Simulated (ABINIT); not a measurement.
Crystal: ZrO2.

```
CELL_PARAMETERS angstrom
5.26000 0.00000 0.00000
0.00000 5.06800 0.00000
0.00000 0.00000 5.07700
ATOMIC_POSITIONS crystal
Zr 0.53000 0.73300 0.25000
Zr 0.47000 0.26700 0.75000
Zr 0.03000 0.26700 0.25000
Zr 0.97000 0.73300 0.75000
O 0.72900 0.46300 0.50000
O 0.27100 0.53700 0.00000
O 0.22900 0.53700 0.50000
O 0.77100 0.46300 0.00000
O 0.86100 0.93200 0.39400
O 0.13900 0.06800 0.89400
O 0.36100 0.06800 0.39400
O 0.63900 0.93200 0.89400
```

Measurements of this composition are mostly on another form, of space group No. 14.

Base run:

```yaml
Program: ABINIT 10.8.3 (patched build)
Functional: PBEsol
Potentials_or_basis: JTH PAW PBE v2.0
Cutoff: 626 eV
k_mesh: 3 × 3 × 3
Occupations: fermi-dirac, width 0.05 eV
Spin: no spin polarisation
```

Its results: band gap on the k mesh 3.85 eV, indirect (least direct gap 4.07 eV); pressure -1.4 GPa; largest force 0.217 eV/Å.

The run is repeated on the same cell with these changes: functional from PBEsol to PBE. What comes out?

Band gap on the k mesh 3.92 eV, indirect (least direct gap 4.12 eV); pressure 5.5 GPa; largest force 0.241 eV/Å.

PBE binds less tightly than PBEsol, so the same cell stands under more pressure.

Caveats: the PAW data sets were made with another functional, which shifts forces and pressure a little (some runs).

A k mesh can miss the band edges.

Not every run made on this cell is shown here.

Wall-clock times with 12 atoms in the input: PBE band structure, 12 min; PBEsol band structure, 12 min. They ran on one thread of Arm Neoverse V1. Launch command: `abinit run.abi > log 2>&1`. Each time covers all that its run computed. The hosts were shared, so the times are rough.
